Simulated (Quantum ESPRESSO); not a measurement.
A calculation with Quantum ESPRESSO 7.5 of CSO (ASE script, Cartesian positions):

The input run.py:

```python
import numpy as np
from ase.calculators.espresso import Espresso, EspressoProfile
from ase.io import read

atoms = read('CSO.xyz')

input_data = {
    'control': {'calculation': 'scf', 'prefix': 'pwscf', 'outdir': './tmp', 'tprnfor': True, 'tstress': True, 'disk_io': 'nowf'},
    'system': {'ecutwfc': 45.0, 'ecutrho': 360.0, 'nbnd': 14, 'occupations': 'smearing', 'smearing': 'fd', 'degauss': 0.00367493},
    'electrons': {'conv_thr': 6e-10, 'electron_maxstep': 120, 'mixing_beta': 0.5},
}
pseudopotentials = {'S': 's_pbesol_v1.4.uspp.F.UPF', 'O': 'o_pbesol_v1.2.uspp.F.UPF', 'C': 'c_pbesol_v1.2.uspp.F.UPF'}
profile = EspressoProfile(command='mpirun -n 2 pw.x -nk 2', pseudo_dir='pseudo')
dft = Espresso(profile=profile, input_data=input_data, pseudopotentials=pseudopotentials, kpts=(7, 7, 7), koffset=(0, 0, 0))
atoms.calc = dft

print(f'energy {atoms.get_potential_energy():.8f} eV')
print('forces (eV/A)')
print(np.round(atoms.get_forces(), 6))
print('stress (eV/A^3, Voigt)')
print(np.round(atoms.get_stress(), 8))
print(f'Fermi level {dft.get_fermi_level():.4f} eV')
```

The input CSO.xyz:

```xyz
3
Lattice="3.2939890256 1.9017854506 2.0235195782 -3.2939890256 1.9017854506 2.0235195782 0.0000000000 -3.8035709013 2.0235195782" Properties=species:S:1:pos:R:3 pbc="T T T"
S      0.0000000000     -0.0000000001      3.2841965577
O      0.0000000000     -0.0000000001      6.0189164914
C      0.0000000000     -0.0000000001      4.8425029143
```

Potentials or basis: GBRV 1.5 PBEsol.

Run with:

```bash
$ OMP_NUM_THREADS=1 python run.py
```

The cell comes from a database or a generator and needn't be the stable form of this composition.

Task: Write the same calculation in another form: native input, structure typed inline.

Result: As run:

File pw.in:

```
&CONTROL
  calculation = 'scf'
  prefix = 'pwscf'
  outdir = './tmp'
  pseudo_dir = './pseudo'
  tprnfor = .true.
  tstress = .true.
  disk_io = 'low'
/
&SYSTEM
  ibrav = 0
  celldm(1) = 8
  nat = 3
  ntyp = 3
  ecutwfc = 45
  ecutrho = 360
  nbnd = 14
  occupations = 'smearing'
  smearing = 'fd'
  degauss = 0.00367493
/
&ELECTRONS
  conv_thr = 6d-10
  electron_maxstep = 120
  mixing_beta = 0.5
/
ATOMIC_SPECIES
S     32.0600 s_pbesol_v1.4.uspp.F.UPF
O     15.9990 o_pbesol_v1.2.uspp.F.UPF
C     12.0110 c_pbesol_v1.2.uspp.F.UPF
CELL_PARAMETERS alat
  0.7780921394884   0.4492317061790   0.4779872263270
 -0.7780921394884   0.4492317061790   0.4779872263270
  0.0000000000000  -0.8984634123816   0.4779872263270
ATOMIC_POSITIONS crystal
S      0.5410040000    0.5410040000    0.5410040000
O      0.9914930000    0.9914930000    0.9914930000
C      0.7977030000    0.7977030000    0.7977030000
K_POINTS automatic
7 7 7 0 0 0
```

Contents of pp_density.in:

```
&INPUTPP
  prefix = 'pwscf'
  outdir = './tmp'
  filplot = 'density.dat'
  plot_num = 0
/
&PLOT
  nfile = 1
  filepp(1) = 'density.dat'
  iflag = 3
  output_format = 6
  fileout = 'density.cube'
/
```

pp_potential.in

```
&INPUTPP
  prefix = 'pwscf'
  outdir = './tmp'
  filplot = 'potential.dat'
  plot_num = 11
/
&PLOT
  nfile = 1
  filepp(1) = 'potential.dat'
  iflag = 3
  output_format = 6
  fileout = 'potential.cube'
/
```

Potentials or basis: GBRV 1.5 PBEsol.

Launch:

```bash
$ OMP_NUM_THREADS=1 mpirun -n 2 pw.x -nk 2 -in pw.in > pw.out
$ OMP_NUM_THREADS=1 mpirun -n 1 pp.x -in pp_density.in > pp_density.out
$ OMP_NUM_THREADS=1 mpirun -n 1 pp.x -in pp_potential.in > pp_potential.out
```

Both were run:

|  | ASE script, Cartesian positions | native input, structure typed inline |
| --- | --- | --- |
| Pressure | -0.5 GPa | -0.5 GPa |
| Largest force | 0.640 eV/Å | 0.640 eV/Å |
| Band gap on the k mesh | 4.91 eV, indirect (least direct gap 5.04 eV) | 4.91 eV, indirect (least direct gap 5.04 eV) |

Keys that steer only the numerical path or the files written may differ.

Caveat: an odd mesh through Γ misses points on the zone boundary, where band edges often lie.

Time and hardware: of two timed runs behind this (PBEsol single point; inputs of 3 atoms), the shorter took 19 s of wall time and the longer 20 s, on 2 MPI ranks of Arm Neoverse V1 or Arm Neoverse V2. The hosts were shared with other jobs, which can slow a run.
